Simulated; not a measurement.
What spin–orbit coupling does to the bands of InHg

```
In Hg
1.0
     1.78600    1.03115    4.38933
    -1.78600    1.03115    4.38933
     0.00000   -2.06230    4.38933
In Hg
1 1
Direct
  0.50000 0.50000 0.50000
  0.00000 0.00000 0.00000
```

Atom numbers follow the list: In1, Hg2.

Conventional cell: a = 3.572 Å, b = 3.572 Å, c = 13.168 Å, α = 90.00°, β = 90.00°, γ = 120.00°. In (atom 1) is surrounded by 6 Hg at 3.01 Å. Hg (atom 2) has 6 In at 3.01 Å as nearest neighbours.

The cell is COD entry 2106113, as deposited and not checked against the literature; nothing was relaxed.

Methods: DFT, PBE, all-electron LAPW, scalar-relativistic; DFT, PBE, all-electron LAPW, Dirac equation with spin-orbit coupling.

Settings: a Γ-centred 11×11×11 k mesh, Fermi–Dirac smearing of 0.05 eV, basis error target 1 meV/atom, no spin polarisation.

Levels between -8 and 3 eV, each run counted from its own valence-band top where it has a gap, else its Fermi level. Scalar levels are listed once for both spins; with the coupling every spinor state is counted. Levels near the edges of the range can cross them.

At H0 (0.500, -0.203, 0.203) the scalar-relativistic levels are -7.85, -7.44, -7.25, -7.19, -6.99, -3.19, -2.73, -1.65, -1.13. What are they with spin–orbit coupling?

-6.87 (×2), -6.59 (×2), -6.39 (×2), -3.13 (×2), -2.65 (×2), -1.67 (×2), -1.10 (×2).

At L (0.500, 0.000, 0.000) the scalar-relativistic levels are -7.81, -7.70, -7.33, -7.28, -6.69, -5.01, -4.35, 1.93, 2.01. What are they with spin–orbit coupling?

-7.02 (×2), -6.61 (×2), -6.23 (×2), -4.99 (×2), -4.22 (×2), 1.84 (×2), 2.07 (×2).

Time and hardware: of two timed runs behind this (inputs of 2 atoms), the shorter took 68 s of wall time and the longer 7.8 min, on one thread of Arm Neoverse V1 (where recorded). Some hosts were shared, so the times are rough. The program was a development build.
